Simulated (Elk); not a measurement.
# YN under changes of volume

One of the cells (14.790 Å³/atom); the others are scaled copies at fixed shape and fractional positions:

```
Y N
1.0
     0.00000    2.45465    2.45465
     2.45465    0.00000    2.45465
     2.45465    2.45465    0.00000
Y N
1 1
Direct
  0.00000 0.00000 0.00000
  0.50000 0.50000 0.50000
```

```yaml
Program: Elk 11.2.3 (patched build)
Functional: PBE
Potentials_or_basis: APW+lo
rgkmax: 8
k_mesh: 9 × 9 × 9
Occupations: fermi-dirac, width 0.05 eV
Spin: no spin polarisation
```

| volume (Å³/atom) | energy over the lowest point (meV/atom) | gap on the mesh (eV) |
| --- | --- | --- |
| 13.630 | 51.17 | 0.12 |
| 13.920 | 27.38 | 0.17 |
| 14.210 | 11.50 | 0.20 |
| 14.790 | 0.00 | 0.27 |
| 15.080 | 2.82 | 0.30 |
| 15.370 | ? | ? |

Task: What does the run at 15.370 Å³/atom give?

Result: Energy over the lowest point 10.94 meV/atom; gap on the mesh 0.33 eV.

Worked out: A Birch-Murnaghan fit of order 3 (a polynomial in V^(-2/3)) to the other rows has its minimum at 14.78 Å³/atom with B0 = V·E''(V) = 155 GPa and B' = 5.3. It gives 10.49 meV/atom at 15.370 Å³/atom, against the run's 10.94. A straight line through the other rows of the gap, of slope 1.75 eV per unit of ln V, extrapolates to 0.34 eV, against the run's 0.33.

Energies are extrapolated to zero smearing.

Caveats: an odd mesh through Γ misses points on the zone boundary, where band edges often lie. Spin-orbit coupling on Y is left out.

Timing: 6 timed runs behind this (PBE equation of state; inputs of 2 atoms) took 18 to 19 s of wall time each (median 18 s), on 2 threads of Arm Neoverse N1. Launch command: `OMP_NUM_THREADS=2 elk`. The hosts were shared with other jobs, which can slow a run.
